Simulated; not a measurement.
How far is PAW off for YbAs?

```
CELL_PARAMETERS angstrom
0.00000 2.98510 2.98510
2.98510 0.00000 2.98510
2.98510 2.98510 0.00000
ATOMIC_POSITIONS crystal
Yb 0.50000 0.50000 0.50000
As 0.00000 0.00000 0.00000
```

Atoms are numbered in the order listed.

Structure from Materials Project entry mp-600 (possibly hypothetical), not relaxed further.

Semilocal functionals without a Hubbard term describe localised f shells poorly; where the shell is localised, the real material differs.

No spin–orbit coupling, which matters for the heavy atoms here.

Methods: DFT, r2SCAN, PAW with the program's default frozen-core files, scalar-relativistic; DFT, r2SCAN, all-electron LAPW, scalar-relativistic.

For PAW: a Γ-centred 11×11×11 k mesh, Fermi–Dirac smearing of 0.05 eV, cutoff 500 eV, no spin polarisation; the PAW files were made with PBE, and the program remakes their frozen cores for this functional. LAPW targets a basis error of 1 meV/atom. The runs share mesh, smearing and spin set-up. Plane-wave (PAW) pressures include the program's estimate of the Pulay term.

Stress and pressure are positive in compression.

Levels count from the Fermi level.

PAW results:

```tsv
quantity	PAW
pressure (GPa)	-5.25
highest filled level at Γ (eV)	-0.334
lowest empty level at Γ (eV)	1.287
highest filled level at X (eV)	-0.288
lowest empty level at X (eV)	0.232
highest filled level at K (eV)	-0.110
lowest empty level at K (eV)	2.986
```

Question: What does all-electron LAPW give for the same quantities?

Answer: 
```tsv
quantity	LAPW
pressure (GPa)	-5.26
highest filled level at Γ (eV)	-0.335
lowest empty level at Γ (eV)	1.286
highest filled level at X (eV)	-0.289
lowest empty level at X (eV)	0.231
highest filled level at K (eV)	-0.110
lowest empty level at K (eV)	2.989
```

Of two timed runs behind this (inputs of 2 atoms), the shorter needed 29 s of wall time and the longer 41 s, on one thread (processor not recorded). The program was a development build.
